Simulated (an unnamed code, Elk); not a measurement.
## Core levels of Te

```yaml
crystal:
  lattice:
    - [4.23410, -2.37120, 0.00000]
    - [4.23410, 2.37120, 0.00000]
    - [-0.13045, 0.00000, 3.95735]
  atoms:
    - { symbol: Te, position: [0.67600, 0.67600, 0.67500] }
    - { symbol: Te, position: [0.32400, 0.32400, 0.32500] }
    - { symbol: Te, position: [0.00000, 0.00000, 0.00000] }
```

Atom numbers follow the list: Te1, Te2, Te3.

Conventional cell: a = 8.468 Å, b = 4.742 Å, c = 3.959 Å, α = 90.00°, β = 91.89°, γ = 90.00°. Te (atom 1) has 6 Te at 2.99 to 3.25 Å as nearest neighbours. Around Te (atom 3) lie 6 Te at 2.99 to 3.10 Å.

The geometry is COD entry 1533530, unchecked; take it as a test cell.

The calculation used DFT, PBE, all-electron APW+lo, Dirac cores, scalar-relativistic bands (Elk 11.2.3 with local patches).

Numerical set-up: a Γ-centred 7×7×7 k mesh, Fermi–Dirac smearing of 0.0272 eV, R·Kmax = 8 on the mean sphere radius, lmax = 10, no spin polarisation; the unnamed code's LAPW agrees with Elk's plain run of this crystal in finding no gap (where the two part, Elk's levels and gaps are left out).

Levels are Kohn–Sham eigenvalues in eV below the Fermi level. Cores are solved by the Dirac equation on point nuclei, without Breit or QED terms; the bands are scalar-relativistic. These are initial-state values: measured binding energies are usually larger (except deep s levels of the heaviest atoms), while splittings and shifts carry over better.

Te1 (sphere radius 2.60 bohr, 49.90 e inside): 1s 31602.9, 2s 4841.2, 2p1/2 4535.4, 2p3/2 4260.9, 3s 960.09, 3p1/2 834.40, 3p3/2 783.24, 3d3/2 561.63, 3d5/2 550.93, 4s 160.03, 4p1/2 116.85, 4p3/2 107.14

Q: List the core levels of Te3.

A: 1s 31602.9, 2s 4841.2, 2p1/2 4535.5, 2p3/2 4261.0, 3s 960.12, 3p1/2 834.43, 3p3/2 783.27, 3d3/2 561.66, 3d5/2 550.96, 4s 160.06, 4p1/2 116.87, 4p3/2 107.17.

Q: What are the spin–orbit splittings of the core shells of Te1?

A: 2p 274.5 eV, 3p 51.2 eV, 3d 10.7 eV, 4p 9.7 eV.

Shifts from these values (positive: deeper below the Fermi level) under changes of the run:

```
               change  Te1 1s (eV)  Te1 4p3/2 (eV)  Te3 1s (eV)  Te3 4p3/2 (eV)
volume scaled by 0.94        +0.10           +0.13        +0.10           +0.13
volume scaled by 0.98        +0.04           +0.04        +0.03           +0.04
volume scaled by 1.01        -0.02           -0.02        -0.02           -0.02
volume scaled by 1.04        -0.06           -0.08        -0.06           -0.08
volume scaled by 0.96        +0.07           +0.09        +0.07           +0.09
volume scaled by 0.99        +0.02           +0.02        +0.02           +0.02
volume scaled by 1.02        -0.03           -0.04        -0.03           -0.04
volume scaled by 1.06        -0.09           -0.11        -0.09           -0.11
```

Wall times with 3 atoms in the input: unnamed code, 1.9 min, on one thread of Arm Neoverse N1 or Intel Xeon 6975P-C (Granite Rapids), where recorded. Time covers all that its run computed. Some hosts were shared, and the unnamed code was a development build.
